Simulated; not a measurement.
**Calculated with an electronic-structure code: SrBi$_{2}$O$_{6}$, settings compared**

input.yaml:

```yaml
crystal:
  lattice:
    - [5.60420588, 0.0, 0.0]
    - [-2.80210294, 4.8533843, 0.0]
    - [0.0, 0.0, 5.401303]
  atoms:
    - { symbol: Sr, position: [0.0, 0.0, 0.0] }
    - { symbol: Bi, position: [0.33333, 0.66667, 0.5] }
    - { symbol: Bi, position: [0.66667, 0.33333, 0.5] }
    - { symbol: O, position: [0.6278, 0.0, 0.2764] }
    - { symbol: O, position: [0.0, 0.6278, 0.2764] }
    - { symbol: O, position: [0.3722, 0.3722, 0.2764] }
    - { symbol: O, position: [0.0, 0.3722, 0.7236] }
    - { symbol: O, position: [0.3722, 0.0, 0.7236] }
    - { symbol: O, position: [0.6278, 0.6278, 0.7236] }
  symmetry: { tolerance: 0.0003 }
kpoints:
  mp_grid: { grid: [4, 4, 4], shift: [0, 0, 0] }
magnetization:
  spin_polarized: false
scf:
  occupations: { method: fermi_dirac }
hamiltonian:
  pseudopotentials: { kind: paw }
  xc: pbe
basis:
  ecutwfc: 420
output:
  forces: true
  stress: true
  eigenvalues: true
```

Run with:

```bash
dft run input.yaml --threads 1 --pin off --max-ram 2560MiB --backend cpu --events-out ev --progress --plain --runs-dir out
```

Origin of the cell: a database entry, scaled a little.

The smearing width isn't typed, so it takes its default of 0.1 eV.

Output of this run (shortened):

```
SCF iter   1: F=—  HF=-31739.309172 eV  Δρ=2.18e-3  dr2=2.68e-3  defer=16
SCF iter   2: F=—  HF=-31739.314945 eV  Δρ=1.04e-3  dr2=5.12e-4  defer=20
SCF iter   3: F=—  HF=-31739.315519 eV  Δρ=4.80e-4  dr2=1.05e-4  defer=11
SCF iter   4: F=—  HF=-31739.315733 eV  Δρ=9.09e-5  dr2=1.05e-5  defer=11
SCF iter   5: F=—  HF=-31739.315740 eV  Δρ=2.97e-5  dr2=1.52e-6  defer=11
SCF iter   6: F=-31739.315742 eV  HF=-31739.315742 eV  Δρ=6.04e-6  dr2=9.63e-8
SCF 1 converged in 6 iterations: F = -31739.315742 eV  dr2 = 9.63e-8
SCF converged after 6 iterations
Free energy (F): -31739.315742 eV
Harris-Foulkes:  -31739.315742 eV  (|F-HF|=5.45e-8)
Internal energy: -31739.315132 eV  (E = F + TS)
E sigma→0 (E₀):  -31739.315437 eV
Entropy (-TS):   -0.000609 eV (-0.068 meV/atom)
Fermi energy:    6.766135 eV
--- Per-component energies (eV) ---
  E_band       = -398.508882
  E_kinetic    = 1893.357676
  E_local      = -6582.539965  (includes V_loc(G=0)·N_el)
  E_nonlocal   = 1631.527102
  E_hartree    = 2255.633469
  E_xc         = -909.584411
  E_vxc        = -1004.834998  (∫ρ·V_xc dr)
  E_paw        = -24984.067485  (= ΣΔE_a)
  E_vpaw       = -847.284395  (= ΣTr[D̂ρ^β])
  E_aug_tail   = 0.012820  (compensation charges beyond the density's cutoff)
  E_ewald      = -5043.654339
  E_smearing   = -0.000609  (= −TS)
  Σ components = -31739.315742   (vs F -31739.315742, Δ=0.00e0)
--- Forces (eV/Å), atoms counted from 1 ---
  atom   1  Sr    -0.000000     0.000000     0.000000
  atom   2  Bi     0.000000    -0.000000     0.000000
  atom   3  Bi     0.000000     0.000000     0.000000
  atom   4  O     -0.025619    -0.000000     0.208956
  atom   5  O      0.012809    -0.022186     0.208956
  atom   6  O      0.012809     0.022186     0.208956
  atom   7  O     -0.012809     0.022186    -0.208956
  atom   8  O      0.025619    -0.000000    -0.208956
  atom   9  O     -0.012809    -0.022186    -0.208956
  max |Σ_I F_I| component: 2.78e-17 eV/Å
--- Stress (GPa, compression-positive) ---
        1.397606       0.000000       0.000000
       -0.000000       1.397606       0.000000
        0.000000       0.000000      -0.126298
  P = ⅓ Tr σ = 0.8896 GPa (8.896 kbar)
```

The same input was run again with these changes:

1. `scf.mixing.algorithm` default → anderson; `scf.mixing.beta` default → 0.2; `scf.mixing.ndim` default → 2
2. `hamiltonian.dispersion` default → d3bjatm
3. `hamiltonian.pseudopotentials` { kind: paw } → { kind: nc }
4. `basis.ecutrho_ratio` default → 2; `scf.max_iter` default → 50

```
 run        end  SCF iterations  P (GPa)  max force component (eV/Å)  gap on mesh (eV)  moment (μB)  ΔE(σ→0) (meV/atom)
base  converged               6     0.89                       0.209              1.27            –                   0
   1  converged              13     0.89                       0.209              1.27            –                0.00
   2  converged               6    -0.88                       0.208              1.27            –                   –
   3  converged               9    13.29                       1.141              0.84            –                   –
   4  converged               7     1.43                       0.218              1.27            –               -4.68
```

Energies are compared only where functional, datasets, charge and starting cell are the same.

Not properties of the system: run 4 (a density cutoff below four times the waves').

Caveats of the base run: no spin-orbit coupling, though heavy elements are present.

Run 3: the cutoff lies below the datasets' advice.
Run 4: the cutoff lies below the datasets' advice.

Time of the base run: 4.7 s on 1 thread of Arm Neoverse V2, with other jobs on the host, peak memory 0.4 GiB, from the program's own first density.
